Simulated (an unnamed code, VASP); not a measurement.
One calculation of AgI (Iodargyrite), two programs

```
CELL_PARAMETERS angstrom
4.65040 0.00000 0.00000
-2.32520 4.02737 0.00000
0.00000 0.00000 7.61896
ATOMIC_POSITIONS crystal
I 0.33333 0.66667 0.50000
I 0.66667 0.33333 0.00000
Ag 0.33333 0.66667 0.13000
Ag 0.66667 0.33333 0.63000
```

Change from the starting cell: volume scaled by 1.04.

Alike in both runs: task single point; functional PBEsol; k mesh 7 × 7 × 4; occupations fermi-dirac, width 0.05 eV; no spin polarisation.

```csv
,VASP,unnamed code
version,VASP 6.6.1,unnamed code
potentials or method,"VASP PAW PBE potentials, release 64 (I, Ag)",unnamed-code PAW
plane-wave cutoff (eV),520,420
valence electrons in the cell,36,72
```

The unnamed code gave:

| Quantity | Value |
| --- | --- |
| gap on the k mesh at the Fermi level (eV) | 1.24 |
| least direct gap on the mesh (eV) | 1.24 |
| pressure (GPa) | -1.8 |
| largest component of the traceless stress (GPa) | 0.20 |
| rms of the force components (eV/Å) | 0.039 |

Problem. Estimate VASP's values.

Solution. gap on the k mesh at the Fermi level (eV): 1.24; least direct gap on the mesh (eV): 1.24; pressure (GPa): -1.8; largest component of the traceless stress (GPa): 0.20; rms of the force components (eV/Å): 0.038.

Atom by atom the forces differ by 0.000 eV/Å (rms over components). The two sets of potentials don't hold the same shells in valence.

Caveats: spin-orbit coupling is left out, which moves the levels of the heavy elements; the PAW data sets were made with another functional, which shifts forces and pressure a little (VASP); odd divisions of the mesh miss points on the zone boundary, where band edges often lie, so the gap on the mesh can be too wide (unnamed code); the PAW data sets come from PBE, with cores solved anew for the run's functional, which leaves a small shift of forces and pressure (unnamed code).

Time and hardware:

|  | VASP | unnamed code |
| --- | --- | --- |
| wall time | not given | 7.4 s |
| run on | 1 core | 2 threads |
| processor | Intel Xeon Platinum 8259CL (Skylake/Cascade Lake) | Intel Xeon at 2.7 GHz |
| launch command | `mpirun -np 1 vasp_std > vasp.out` | `dft run input.yaml --threads 2 --pin off --max-ram 5632MiB --backend cpu --events-out ev --progress --plain --runs-dir out` |

Each time is that of a single run on a host shared with other jobs, which can slow it. A run may also have computed things that aren't shown. The unnamed code was a development build. These times show the scale of the cost.
